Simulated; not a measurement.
# LiAlB14 — 11B NMR of the central transition

Cell: a computed structure from the Materials Project (it need not be an observed phase).

Space group Imma (No. 74); a = 5.8406, b = 10.3135, c = 8.1175 Å.

```csv
site,Wyckoff,site symmetry,x,y,z
Li,4e,mm2,0.5000,0.7500,0.1498
Al,4c,.2/m.,0.2500,0.2500,0.2500
B5,16j,1,0.1588,0.9376,0.1644
B6,8h,m..,0.5000,0.6499,0.8803
B7,16j,1,0.7511,0.5799,0.9564
B23,8h,m..,0.0000,0.5855,0.8302
B27,8h,m..,0.0000,0.6665,0.0320
```

One atom of each set is listed; the run and its k-mesh use a cell of 32 atoms with edges of 7.18, 7.18, 7.18 Å.

Computed with an electronic-structure code: DFT, r2SCAN, plane waves and PAW, scalar-relativistic, 500 eV cutoff, Γ-centred 7×7×7 k-points, Fermi–Dirac smearing 0.05 eV.

11B has I = 3/2 and Q = 40.59 mb (Pyykkö 2018); at 11.7 T its Larmor frequency is ν₀ = 159.9 MHz. Only the quadrupole interaction is simulated: positions count from each site's isotropic chemical shift, and J coupling is left out, as are shift anisotropy and dipolar coupling, which fast spinning averages.

(1) What does the 11B spectrum (fast magic-angle spinning) show for each site?

Answers

(1) 

```tsv
site	first shell	C_Q (MHz)	η	P_Q (MHz)	δ_QIS (ppm)	breadth (kHz)
B5	6 B at 1.75–1.86 Å; also 2 Li at 2.62–2.78 Å, 1 Al at 3.34 Å	-1.07	0.29	1.08	-1.15	0.421
B6	4 B at 1.75–2.06 Å, 2 Al at 2.08 Å; also 1 Li at 2.42 Å	0.841	0.98	0.968	-0.916	0.321
B7	6 B at 1.75–1.84 Å; also 1 Al at 2.43 Å, 1 Li at 2.77 Å	-0.790	0.53	0.826	-0.667	0.248
B23	6 B at 1.78–1.84 Å; also 2 Al at 2.33 Å	-0.414	0.99	0.476	-0.222	0.0778
B27	6 B at 1.72–1.84 Å; also 3 Li at 2.72–3.19 Å, 2 Al at 2.85 Å	-1.29	0.14	1.29	-1.63	0.580
```

δ_QIS = −(ν_Q²/30ν₀²)[I(I+1) − 3/4](1 + η²/3) × 10⁶ ppm with ν_Q = 3|C_Q|/[2I(2I−1)]; it falls as 1/B₀² in ppm, and the breadth as 1/B₀ in kHz.

The run behind this (32 atoms in its input) took 4 min of wall time on one thread of Arm Neoverse V1. The command was `dft run input.yaml --threads 1 --pin off --max-ram 2560MiB --backend cpu --events-out ev --progress --plain --runs-dir out`. The host was shared, and the program was a development build.
